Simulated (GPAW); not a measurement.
# TiO (P-6m2) in GPAW: further runs, part 2 of 5

GPAW 26.7.0.

**3. Band structure, PBEsol**

run.py reads:

```python
from ase.dft.bandgap import bandgap
from ase.io import read, write
from ase.units import GPa
from gpaw import GPAW, PW, setup_paths

setup_paths.insert(0, '.')

atoms = read('TiO.xyz')

calc = GPAW(mode=PW(800),
            xc='PBEsol',
            kpts={'size': (10, 10, 8), 'gamma': True},
            occupations={'name': 'fermi-dirac', 'width': 0.05},
            nbands=19,
            convergence={'density': 1e-05, 'energy': 1e-05},
            maxiter=150,
            txt='gpaw.txt')
atoms.calc = calc
energy = atoms.get_potential_energy()
forces = atoms.get_forces()
stress = atoms.get_stress()
calc.write('gs.gpw')
write('result.traj', atoms)
print(f'Energy: {energy:.6f} eV')
print('Forces (eV/A):')
print(forces.round(4))
print('Stress (GPa):', (stress / GPa).round(3))
print('Fermi level:', round(calc.get_fermi_level(), 4), 'eV')
print(f'Gap: {bandgap(calc)[0]:.4f} eV, direct: {bandgap(calc, direct=True)[0]:.4f} eV')

path = atoms.cell.bandpath('GMKGALHA,LM,KH', npoints=60, eps=1e-4)
bs_calc = calc.fixed_density(kpts=path, symmetry='off', nbands=28,
                             convergence={'bands': 'CBM+6.0', 'eigenstates': 1e-6}, txt='bands.txt')
bs = bs_calc.band_structure()
bs.write('bs.json')
print(f'Gap on the path: {bandgap(bs_calc)[0]:.4f} eV')
```

TiO.xyz reads:

```xyz
2
Lattice="3.0310000000 0.0000000000 0.0000000000 -1.5155000000 2.6249229989 0.0000000000 0.0000000000 0.0000000000 3.2377000000" Properties=species:S:1:pos:R:3 pbc="T T T"
Ti     1.5155000002      0.8749743329      0.0000000000
O      0.0000000000      0.0000000000      1.6188500000
```

Potentials or basis: PAW data sets generated in the run's folder for this functional, pw.

On the command line:

```console
> gpaw-setup -f PBEsol O Ti
> OMP_NUM_THREADS=1 python run.py
```

gpaw.txt:

```text
__  _  _
 | _ |_)|_||  |
 |__||  | ||/\| - 26.7.0

Input parameters:
  mode=PW(ecut=800.0),
  convergence={'density': 1e-05, 'energy': 1e-05},
  kpts=MonkhorstPack(size=(10, 10, 8), gamma=True),
  maxiter=150,
  nbands=19,
  occupations=Occupations(name='fermi-dirac', width=0.05),
  xc=XC(name='PBEsol')

Diagonalizing LCAO Hamiltonian
Converting LCAO to pw mode

       O

            Ti

Atoms  # Å, Bohr magnetons
|   | symbol |        x |        y |        z |    initial magnetic moments |
|---|--------|----------|----------|----------|-----------------------------|
| 0 |     Ti | 1.515500 | 0.874974 | 0.000000 | ( 0.0000,  0.0000,  0.0000) |
| 1 |      O | 0.000000 | 0.000000 | 1.618850 | ( 0.0000,  0.0000,  0.0000) |

Unit cell  # Å
| periodic |         x |        y |        z |  lengths |     angles |
|----------|-----------|----------|----------|----------|------------|
|      yes |  3.031000 | 0.000000 | 0.000000 | 3.031000 |  90.000000 |
|      yes | -1.515500 | 2.624923 | 0.000000 | 3.031000 |  90.000000 |
|      yes |  0.000000 | 0.000000 | 3.237700 | 3.237700 | 120.000000 |

Number of symmetries: 12
Symmetry operations  # r_c * U_cc + t_c -> r_c
|    | kind |            matrix            |
|----|------|------------------------------|
|  0 |  σ   |  1, 1, 0,  0,-1, 0,  0, 0, 1 |
|  1 |  C2  |  1, 1, 0,  0,-1, 0,  0, 0,-1 |
|  2 |  E   |  1, 0, 0,  0, 1, 0,  0, 0, 1 |
|  3 |  σ   |  1, 0, 0,  0, 1, 0,  0, 0,-1 |
|  4 |  C3  |  0, 1, 0, -1,-1, 0,  0, 0, 1 |
|  5 |  S3  |  0, 1, 0, -1,-1, 0,  0, 0,-1 |
|  6 |  σ   |  0,-1, 0, -1, 0, 0,  0, 0, 1 |
|  7 |  C2  |  0,-1, 0, -1, 0, 0,  0, 0,-1 |
|  8 |  σ   | -1, 0, 0,  1, 1, 0,  0, 0, 1 |
|  9 |  C2  | -1, 0, 0,  1, 1, 0,  0, 0,-1 |
| 10 |  C3  | -1,-1, 0,  1, 0, 0,  0, 0, 1 |
| 11 |  S3  | -1,-1, 0,  1, 0, 0,  0, 0,-1 |

BZ-sampling:
  Number of BZ points: 800
  Number of IBZ points: 70

  Monkhorst-Pack size: [10, 10, 8]
  Monkhorst-Pack shift: [0.05, 0.05, 0.0625]

K-points  # in reciprocal-cell coordinates
|     |                                coordinates |     weight |
|-----|--------------------------------------------|------------|
|   0 | (  0.00000000,   0.00000000,   0.00000000) | 0.00125000 |
|   1 | (  0.00000000,   0.00000000,   0.12500000) | 0.00250000 |
|   2 | (  0.00000000,   0.00000000,   0.25000000) | 0.00250000 |
|   3 | (  0.00000000,   0.00000000,   0.37500000) | 0.00250000 |
|   4 | (  0.00000000,   0.00000000,   0.50000000) | 0.00125000 |
|   5 | (  0.10000000,   0.00000000,   0.00000000) | 0.00750000 |
|   6 | (  0.10000000,   0.00000000,   0.12500000) | 0.01500000 |
|   7 | (  0.10000000,   0.00000000,   0.25000000) | 0.01500000 |
|   8 | (  0.10000000,   0.00000000,   0.37500000) | 0.01500000 |
|   9 | (  0.10000000,   0.00000000,   0.50000000) | 0.00750000 |
| ... |                                            |            |
|  69 | (  0.50000000,   0.50000000,   0.50000000) | 0.00375000 |

Plane wave coefficients: 1334
Cutoff: 800.0 eV

Spin-components: 1 (collinear spins)
Bands:           19
Projectors:      11
Spin-degeneracy: 2
Datatype:        complex128

Parallelization:
  kpt:    1
  domain: 1
  band:   1

Density:
  Valence electrons: 18.0
  Components: 1
  Grid points: [20 20 24]
  Charge: 0.0  # |e|

Potential:
  Grid points: [20 20 24]

species:
  Ti:
    name:    Titanium
    Z:       22.0
    valence: 12
    core:    10
    charge:  0.0  # [|e|]
    compensation charges:
      type: gauss
      rc: 0.38  # [Å]
      lmax: 2
    cutoffs:
      filter: 2.23  # [Å]
      core: 1.02  # [Å]
    projectors
    | kind |    occ | energy [eV] | rcut [Å] |
    |------|--------|-------------|----------|
    |   3s |  2.000 |     -62.441 |    1.270 |
    |   4s |  2.000 |      -4.477 |    1.270 |
    |   3p |  6.000 |     -38.776 |    1.058 |
    |   4p |  0.000 |      -1.449 |    1.058 |
    |   3d |  2.000 |      -4.275 |    1.058 |
    |    d |        |      22.937 |    1.058 |

    Using partial waves for Ti as LCAO basis

  O:
    name:    Oxygen
    Z:       8.0
    valence: 6
    core:    2
    charge:  0.0  # [|e|]
    compensation charges:
      type: gauss
      rc: 0.21  # [Å]
      lmax: 2
    cutoffs:
      filter: 1.17  # [Å]
      core: 0.83  # [Å]
    projectors
    | kind |    occ | energy [eV] | rcut [Å] |
    |------|--------|-------------|----------|
    |   2s |  2.000 |     -23.808 |    0.688 |
    |   2p |  4.000 |      -8.972 |    0.598 |
    |    s |        |       3.404 |    0.688 |
    |    p |        |      18.239 |    0.598 |
    |    d |        |       0.000 |    0.619 |

    Using partial waves for O as LCAO basis

Reference energy: -25231.714584  # eV

eigensolver:
  PPCG
  Converge bands: occupied
  niter=2

density mixing:
  MSR1-Mixer
  Pratt-step length: 0.05
  Maximum mixing coefficient: 0.75
  Old densities: 10
  SVD Regularization: 0.005
  Good broyden scale: 1.0
  Trust region scale: 1.0
  Backstep threshold: 4.0
  History deletion threshold: 6.0
  Fourier metric: weight=20.0, sigma=0.015

occupation numbers:
  Fermi-Dirac:
    width: 0.0500  # eV

poisson solver:
  ecut: 6400.0  # eV

xc functional:
  name: PBEsol with 2 nearest neighbor stencil

convergence criteria:
- Maximum integral of absolute [dens]ity change: 1e-05 electrons / valence electron
- Maximum [total energy] change in last 3 cyles: 1e-05 eV / valence electron
- Maximum integral of absolute [eigenst]ate change: 4e-08 eV^2 / valence electron
maximum number of iterations: 150

SCF iterations
|iter     | |      energy | eigst |  dens |
|---------|-|-------------|-------|-------|
|iter:   1| |  -17.625365 | -0.01 |       |
|iter:   2| |  -17.243929 | -2.46 | -1.01 |
|iter:   3| |  -16.626871 | -1.68 | -1.09 |
|iter:   4| |  -16.620941 | -3.01 | -1.56 |
|iter:   5| |  -16.627717 | -3.26 | -1.75 |
|iter:   6| |  -16.627472 | -3.95 | -2.43 |
|iter:   7| |  -16.627385 | -5.36 | -2.93 |
|iter:   8| |  -16.627386c| -6.53 | -3.60 |
|iter:   9| |  -16.627386c| -7.79c| -4.22 |
|iter:  10| |  -16.627386c| -8.50c| -5.10c|

Converged in 10 steps
Energy contributions relative to reference atoms: (reference = -25231.714584)

Energy contributions:
  Kinetic:          -3.786982
  Coulomb:          -1.130282
  Zero:              0.242209
  External:          0.000000
  Xc:              -11.951837
  Entropy:          -0.000989
  Spinorbit:         0.000000
  ----------------------------
  Free energy:     -16.627880
  Extrapolated:    -16.627386

dipole moment: (-1.765422, -8.823465, -10.326233)  # |e|*Ang

Fermi level: 7.919
Eigenvalues  # (at kpt = [0.000, 0.000, 0.000])
| band index |      eig [eV] | occ [0-2] |
|------------|---------------|-----------|
|          0 |       -49.842 |     2.000 |
|          1 |       -26.255 |     2.000 |
|          2 |       -25.917 |     2.000 |
|          3 |       -25.917 |     2.000 |
|          4 |       -11.619 |     2.000 |
|          5 |         3.467 |     2.000 |
|          6 |         4.100 |     2.000 |
|          7 |         4.100 |     2.000 |
|          8 |         5.565 |     2.000 |
|          9 |         8.468 |     0.000 |
|         10 |         8.944 |     0.000 |
|         11 |         8.944 |     0.000 |
|         12 |         9.380 |     0.000 |
|         13 |         9.380 |     0.000 |
|         14 |        20.224 |     0.000 |
|         15 |        21.940 |     0.000 |
|         16 |        23.605 |     0.000 |
|        ... |               |           |
|         18 |        25.596 |     0.000 |

No gap
No difference between direct/indirect transitions

Forces  # eV/Ang
|        x |        y |       z |
|----------|----------|---------|
| -0.00000 | -0.00000 | 0.00000 |  # Ti   0
|  0.00000 |  0.00000 | 0.00000 |  # O    1

Stress tensor  # eV/Ang^3
|        x |        y |        z |
|----------|----------|----------|
| 0.210155 | 0.000000 | 0.000000 |
| 0.000000 | 0.210155 | 0.000000 |
| 0.000000 | 0.000000 | 0.334046 |

# Writing to gs.gpw (mode='')
```

Wall time 49 s (1 thread of Intel Xeon Platinum 8375C at 2.90GHz (Ice Lake), shared host); peak memory 0.26 GiB.

What came out:

| Item | Value |
| --- | --- |
| Free energy | -16.6279 eV |
| Pressure | -40.3 GPa |
| Band gap along the path | none (metal or under the smearing width) |

Stress tensor (GPa, compression positive):
```
-33.67   0.00   0.00
  0.00 -33.67   0.00
  0.00   0.00 -53.52
```

Levels at the corners of the path, in eV from the Fermi level:
| point | band 5 | band 6 | band 7 | band 8 | band 9 | band 10 | band 11 | band 12 | band 13 | band 14 |
| --- | --- | --- | --- | --- | --- | --- | --- | --- | --- | --- |
| Γ | -19.54 | -4.45 | -3.82 | -3.82 | -2.35 | 0.55 | 1.03 | 1.03 | 1.46 | 1.46 |
| M | -18.77 | -6.78 | -5.01 | -3.84 | -1.61 | 1.11 | 1.50 | 1.84 | 2.20 | 4.35 |
| K | -18.68 | -5.96 | -5.49 | -4.99 | -0.01 | 0.30 | 0.59 | 0.99 | 2.56 | 7.92 |
| Γ | -19.54 | -4.45 | -3.82 | -3.82 | -2.35 | 0.55 | 1.03 | 1.03 | 1.46 | 1.46 |
| A | -19.02 | -7.36 | -3.59 | -3.59 | 0.08 | 0.11 | 0.11 | 1.55 | 1.55 | 5.19 |
| L | -18.74 | -6.06 | -6.00 | -4.55 | -0.78 | 0.96 | 1.90 | 2.17 | 2.39 | 6.02 |
| H | -18.70 | -6.13 | -5.92 | -4.91 | -0.29 | 1.09 | 1.72 | 2.20 | 2.43 | 6.91 |
| A | -19.02 | -7.36 | -3.59 | -3.59 | 0.08 | 0.11 | 0.11 | 1.55 | 1.55 | 5.19 |
| L | -18.74 | -6.06 | -6.00 | -4.55 | -0.78 | 0.96 | 1.90 | 2.17 | 2.39 | 6.02 |
| M | -18.77 | -6.78 | -5.01 | -3.84 | -1.61 | 1.11 | 1.50 | 1.84 | 2.20 | 4.35 |
| K | -18.68 | -5.96 | -5.49 | -4.99 | -0.01 | 0.30 | 0.59 | 0.99 | 2.56 | 7.92 |
| H | -18.70 | -6.13 | -5.92 | -4.91 | -0.29 | 1.09 | 1.72 | 2.20 | 2.43 | 6.91 |

Caveat: the pressure on the cell as given is tens of GPa; semilocal functionals often make such compounds metallic where correlation or magnetic order opens a gap, which also shifts bond lengths.

[end of part 2 of 5]
